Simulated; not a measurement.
FeI2:

```
CELL_PARAMETERS angstrom
4.04000 0.00000 0.00000
-2.02000 3.49874 0.00000
0.00000 0.00000 6.75000
ATOMIC_POSITIONS crystal
I 0.66667 0.33333 0.75000
I 0.33333 0.66667 0.25000
Fe 0.00000 0.00000 0.00000
```

Base run:

```yaml
Program: an electronic-structure code
Functional: PBEsol
Potentials_or_basis: built-in PAW
Cutoff: "420 eV (not typed: the program's choice for these potentials)"
k_mesh: 8 × 8 × 4
Occupations: fermi-dirac, width 0.05 eV
Spin: collinear spin, ferromagnetic start
Starting_moments: "[0.0, 0.0, 3.0] μB"
```

Its results: band gap on the k mesh none (metal or under the smearing width); pressure -3.7 GPa; net moment 4.00 μB per cell; site moments I +0.16; Fe +3.47 μB; largest force 0.758 eV/Å.

**Question.** The run is repeated on the same cell with these changes: functional from PBEsol to PBE; moments at the start from [0.0, 0.0, 3.0] to [0.0, 0.0, 4.5]. What comes out?

**Answer.** Band gap on the k mesh none (metal or under the smearing width); pressure -1.2 GPa; net moment 4.00 μB per cell; site moments I +0.16; Fe +3.47 μB; largest force 0.582 eV/Å.

Caveats: the cell's inner coordinates are idealised or old, which leaves forces on the atoms; this functional lacks dispersion, which binds the layers, so the pressure and a relaxed spacing across them are unreliable; semilocal functionals often make such compounds metallic where correlation or magnetic order opens a gap, which also shifts bond lengths; spin-orbit coupling is left out, which moves the levels of the heavy elements (some runs); the PAW data sets come from PBE, with cores solved anew for the run's functional, which leaves a small shift of forces and pressure (some runs).

Wall-clock times with 3 atoms in the input: PBE single point, 9.2 s on 2 threads of Arm Neoverse V2; PBEsol band structure, 34 s on 2 threads of Intel Xeon Platinum 8175M (Skylake/Cascade Lake). Launch command of the longer: `dft run input.yaml --threads 2 --pin off --max-ram 5632MiB --backend cpu --events-out ev --progress --plain --runs-dir out`. This isn't a like-for-like benchmark. The hosts were shared, and the program was a development build.
